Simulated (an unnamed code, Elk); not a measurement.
**What DFT gives for LiBr (Fm-3m)**

The conventional cell has a = 5.501 Å, b = 5.501 Å, c = 5.501 Å, α = 90.00°, β = 90.00°, γ = 90.00°. Li (atom 1) is surrounded by 6 Br at 2.75 Å. Br (atom 2) is surrounded by 6 Li at 2.75 Å.

The unnamed code runs use the cell relaxed by PAW under their functional, Elk runs the cell as listed.

**Question.** How far does TB-mBJ open the gap? (TB-mBJ, all-electron APW+lo in Elk 11.2.3 with local patches, scalar-relativistic; a = 5.501 Å; k mesh 16×16×16, Fermi-Dirac smearing of 0.027 eV, RKmax 7.5; semilocal: LDA on 16×16×16)

**Answer.** Kohn-Sham gaps on a k mesh: semilocal gap = 4.64 eV, TB-mBJ gap = 6.71 eV, c = 1.29.

**Question.** How stiff is it? (PBEsol, all-electron LAPW in the unnamed code, scalar-relativistic; a = 5.412 Å; k mesh 8×8×8, strains of ±0.005, fixed occupations, basis error target 0.5 meV/atom)

**Answer.** Elastic moduli (Hill averages, relaxed ions; θ_D from sound speeds over directions): B = 28.7 GPa, G = 18.9 GPa, C11 = 52.2 GPa, C44 = 19.9 GPa, ν = 0.229, θ_D = 278 K.

**Question.** How does it vibrate? (PBEsol, all-electron LAPW in the unnamed code, scalar-relativistic; a = 5.412 Å; k mesh 6×6×6, fixed occupations, basis error target 1 meV/atom; q mesh 2×2×2)

**Answer.** Harmonic phonons by finite displacements (no LO-TO term; negative means unstable): highest mode = 362 cm⁻¹, lowest at L = 70.5 cm⁻¹, lowest at X = 75.8 cm⁻¹, highest at Γ = 178 cm⁻¹.

**Question.** How does it screen a field? (PBEsol, PAW on the unnamed code's default frozen-core files (fitted under PBE), scalar-relativistic; a = 5.412 Å; k mesh 6×6×6, fixed occupations, cutoff 420 eV)

**Answer.** Dielectric response and Born charges by linear response (direction means): ε∞ = 3.56, largest |Z*| = 1.22 e, ε₀ = 12.7.

Caveats: no spin-orbit coupling on heavy atoms (TB-mBJ); TB-mBJ has no energy functional, levels alone carry meaning (TB-mBJ); frozen-core PAW files fitted under PBE, their cores solved anew for the functional of the run (field response); zone-boundary modes aren't tested (field response); semilocal gaps are low, so ε∞ comes out large.

Wall times, where recorded: PBEsol elastic-constant run in the unnamed code (2 atoms), 18 s on one thread of Intel Xeon 6975P-C (Granite Rapids); PBEsol phonon run in the unnamed code (2 runs), 6.5 to 35 s each on one thread of Intel Xeon 6975P-C (Granite Rapids). Each time covers all that its run computed. The hosts were shared with other jobs. The unnamed code was a development build.
